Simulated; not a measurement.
## Lu on a Hf site in HfO2, calculated

Level of theory: PBE, collinear spin where a state has unpaired electrons to hold, scalar-relativistic; plane waves to 420 eV (PAW set soft_2), k-mesh 2×2×2 shifted by half a step.

The relaxed host crystal (Kohn–Sham gap 4.04 eV over the whole zone):

```xyz
12
Lattice="5.1609 0.0000 -0.0053 0.0000 5.2121 0.0000 -0.8931 0.0000 5.2769" Properties=species:S:1:pos:R:3 pbc="T T T"
Hf    0.7904    2.3823    3.7365
Hf    3.0309    4.9883    4.1735
Hf    3.4774    2.8298    1.5350
Hf    1.2369    0.2238    1.0981
O     1.4460    3.8715    5.1513
O     2.3753    1.2654    2.7587
O     2.8219    1.3406    0.1203
O     1.8925    3.9467    2.5128
O     0.0352    1.7130    1.8382
O     4.6791    4.3190    0.7949
O     4.2326    3.4992    3.4334
O    -0.4113    0.8931    4.4767
```

Supercell of 24 atoms, rows of the matrix [[1,0,1],[-1,1,0],[-1,-1,0]] times the cell vectors; Lu on a Hf site at (0.276, 0.457, 0.708) in fractions of the cell above. Atoms are relaxed at the host's cell; charged cells sit in a uniform background. The cell loses 1 of its 8 Hf, so this is a heavily doped crystal.

Task: How does the lattice relax around the defect, and where do the electrons go?

Result: Distances from the Lu atom (Å), by shell of the perfect crystal:

```
shell      perfect crystal             charge 0            charge -1
  2 O  2.06 (2.05 to 2.07)                 2.15                 2.15
  3 O  2.16 (2.15 to 2.17)  2.25 (2.23 to 2.27)  2.25 (2.23 to 2.28)
  2 O                 2.27  2.32 (2.30 to 2.33)  2.33 (2.32 to 2.34)
```

```csv
charge,moment of the cell (μB),moment on Lu (μB),4f electrons on Lu,gap of the cell on the mesh (eV),carriers
0,0.50,0.02,14.0,0.00,in a band of the host or near its edge
-1,0.00,0.00,–,4.34,none in the bands
```

On this mesh the host's own supercell has a gap of 4.31 eV.

Task: What do these numbers say about the valence and the carriers?

Result: At charge 0 a carrier lies in a band of the host or at its edge (levels aligned by the semicore states), so it isn't shown to be bound to the defect (semilocal functionals spread carriers too far and can miss a bound one), and no level is taken from that state.

Task: Where are the charge-transition levels, and which charge is stable?

Result: No transition between neighbouring charges can be given. Lowest charge for a Fermi level at mid gap: -1, at the conduction band bottom: -1 (among the charges 0, -1). With the Fermi level at the valence band top the state -1 costs 2.50 eV, and 0.48 eV with the Fermi level at mid gap, which lies 2.02 eV above the valence band top; atoms are taken from and to the elements' standard states.

No formation energy is given for the neutral state, since the neutral cell holds a carrier in a band.

Relaxed cell at charge -1:

```
HfO2 Lu_Hf charge -1
1.0
     4.2678    0.0000    5.2716
    -5.1609    5.2121    0.0053
    -5.1609   -5.2121    0.0053
Lu Hf O
1 7 16
Direct
  0.7077 0.9468 0.4835
  0.7092 0.4450 0.9876
  0.7953 0.0130 0.0554
  0.7901 0.5155 0.5557
  0.2915 0.5556 0.0122
  0.2937 0.0573 0.5132
  0.2084 0.4881 0.4443
  0.2071 0.9877 0.9423
  0.9902 0.1420 0.3883
  0.9771 0.6355 0.8940
  0.5119 0.5921 0.3578
  0.5271 0.1113 0.8652
  0.0206 0.3660 0.1036
  0.0313 0.8627 0.6109
  0.4719 0.8896 0.1227
  0.4794 0.4021 0.6447
  0.3328 0.8000 0.4722
  0.3450 0.3040 0.9709
  0.1520 0.5229 0.6958
  0.1583 0.0236 0.1963
  0.6579 0.6956 0.0338
  0.6494 0.2054 0.5316
  0.8509 0.9713 0.8144
  0.8412 0.4670 0.3036
```

Caveats: semilocal functionals make gaps too small, which shifts levels too; small supercell, so energies and levels can be off by tenths of an eV; only one start was made, so other minima are possible.

Lu enters as Lu³⁺ with a filled 4f shell, making it an acceptor on the Hf⁴⁺ site. All three oxygen shells move outward, the farthest one least, as expected for a larger cation of lower charge that attracts its oxygen neighbours less strongly. The distances are almost the same in both charge states, so the expansion comes from the substitution itself and not from where the hole sits.

In the neutral cell, the moment of only 0.02 μB on Lu rules out appreciable 4f hole character. The missing electron most likely leaves a hole in the O 2p-derived valence band, and the cell moment of 0.50 μB suggests that this band is only partly spin-polarised. Adding an electron fills the hole, removes the moment and restores a gap of 4.34 eV, close to the host's 4.31 eV, so the ionised acceptor leaves no evident deep Lu state. In real Lu-doped hafnia, oxygen vacancies commonly supply the compensating charge, but their association with Lu is not tested here.

Timing: 7 of the runs behind this took 3.6 s to 4.3 min of wall time each (median 39 s), on 8 threads of Arm Neoverse V1. Of these: PBE single point (24 atoms), 3.6 s; PBE cell relaxation (2 runs, 12 atoms), 39 s each; PBE relaxation (2 runs, 24 atoms), 37 s to 2.5 min each; PBE phonon run, 4.3 min. Launch command: `dft run input.yaml --threads 8 --pin off --max-ram 16384MiB --backend cpu --events-out ev --progress --plain --runs-dir out`. The times give a sense of scale, and aren't a controlled comparison. The machines were shared, so the times are rough. The program was a development build.
